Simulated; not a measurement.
## MoS2: the effect of functional

MoS2:

```xyz
3
Lattice="1.6166 0.9333 6.2349 -1.6166 0.9333 6.2349 0.0000 -1.8667 6.2349" Properties=species:S:1:pos:R:3 pbc="T T T"
Mo    0.0000    0.0000    0.0000
S     0.0000    0.0000    4.6762
S     0.0000    0.0000   14.0286
```

Measurements of this composition are mostly on another form, of space group No. 194.

The cell isn't the ideal one: volume scaled by 1.06.

Alike in all runs:

* Program: an electronic-structure code
* Task: single point
* Potentials or basis: all-electron LAPW, scalar-relativistic
* Cutoff: 236 eV (chosen from the basis error)
* Basis error allowed: 0.002 eV/atom
* k mesh: 10 × 10 × 10
* Occupations: fermi-dirac, width 0.05 eV
* Spin: no spin polarisation

```tsv
functional	pressure (GPa)	largest force (eV/Å)
LDA	?	?
PBEsol	-5.2	0.21
r2SCAN	-1.8	0.19
```

Question: What does the run with functional LDA give?

Answer: Pressure -7.7 GPa; largest force 0.37 eV/Å.

Caveats: the cell's inner coordinates are idealised or old, which leaves forces on the atoms.

Runs at the PBE level aren't shown here.

Wall-clock times with 3 atoms in the input: LDA single point, 25 s; PBEsol single point, 26 s; r2SCAN single point, 29 s. They ran on 2 threads of Arm Neoverse V1. The times give a sense of scale, and aren't a controlled comparison. The hosts were shared with other jobs. The program was a development build.
